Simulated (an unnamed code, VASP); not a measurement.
## Two plane-wave programs on MgO2

```xyz
3
Lattice="1.5785 0.9113 3.4619 -1.5785 0.9113 3.4619 0.0000 -1.8227 3.4619" Properties=species:S:1:pos:R:3 pbc="T T T"
Mg    0.0000    0.0000    0.0000
O     0.0000    0.0000    4.4567
O     0.0000    0.0000    5.9290
```

Alike in both runs: task single point; functional HF; k mesh 6 × 6 × 6; no spin polarisation.

|  | VASP | unnamed code |
| --- | --- | --- |
| version | VASP 6.6.1 | unnamed code |
| potentials or method | VASP PAW PBE potentials, release 64 (Mg, O) | plane waves, PAW |
| plane-wave cutoff (eV) | 520 | 420 |
| occupations | gaussian, width 0.01 eV | fixed |
| valence electrons in the cell | 14 | 22 |

```csv
,VASP,unnamed code,unnamed code less VASP
gap on the k mesh at the Fermi level (eV),14.89,14.95,+0.060
pressure (GPa),-4.1,-5.5,-1.41
largest component of the traceless stress (GPa),8.64,10.38,+1.742
rms of the force components (eV/Å),0.882,1.014,+0.1320
```

Atom by atom the forces differ by 0.132 eV/Å (rms over components). The two sets of potentials don't hold the same shells in valence. The unnamed code warned: «stress_exchange_threshold_loose».

Caveats: the PAW data sets were made with another functional, which shifts forces and pressure a little (VASP). A k mesh can miss the band edges.

How long it took:

- unnamed code: 45 s of wall time on 2 threads of an Arm Neoverse V1, started by `dft run input.yaml --threads 2 --pin off --max-ram 2211MiB --backend cpu --events-out ev --progress --plain --runs-dir out`.

Each run was timed once on a shared host, so it is rough. A time includes anything else that the run computed. The unnamed code was a development build. These times show the scale of the cost.
